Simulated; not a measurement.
# One structure, 3 elements: Ni3C, SiNi3, Ni3Sn

Plane-wave DFT with scalar-relativistic PAW potentials, cutoff 420 eV, Γ-centred meshes chosen by cell and gap, Gaussian smearing with energies taken to zero width. Every cell was relaxed (cell and atoms) in a run of its own, within the symmetry of its start. Functional: PBE.

All members share space group Fm-3m and the same sites; only the element on one set of sites changes (C, Si, Sn). Members needn't be the stable form of their composition. Energies over the elements, where given, are against the elements' standard states in the same functional (H₂, N₂, O₂ and halogens uncorrected, Hg as a solid). The first member:

Space group Fm-3m (No. 225). a = 5.343 Å, b = 5.343 Å, c = 5.343 Å, α = 90.00°, β = 90.00°, γ = 90.00°
```tsv
atom	site	symmetry	x	y	z
Ni	4b	m-3m	0.5000	0.0000	0.0000
Ni	8c	-43m	0.2500	0.7500	0.7500
C	4a	m-3m	0.0000	0.0000	0.0000
```

**Question.** How do size, gap and binding change down the group?

**Answer.**
```csv
compound,V (Å³/atom),a (Å),energy over elements (eV/atom)
Ni3C,9.53,5.343,0.937
SiNi3,10.87,5.581,-0.370
Ni3Sn,13.09,5.938,-0.122
```

Over the series the volume grows at each step down the group; all are metallic on the mesh; binding against the elements is strongest for Si.

Spin polarisation was left out for Ni3Sn, SiNi3 (a zero moment there is imposed), and a magnetic state may lie lower.

Cost: 7 timed runs behind this took 1.4 to 62 s of wall time each (median 16 s), on one thread of Intel Xeon 6975P-C (Granite Rapids), where recorded. Launch command of the longest: `dft run input.yaml --threads 1 --pin off --max-ram 2560MiB --backend cpu --events-out ev --progress --plain --runs-dir out`. Some hosts were shared with other jobs. The program was a development build.
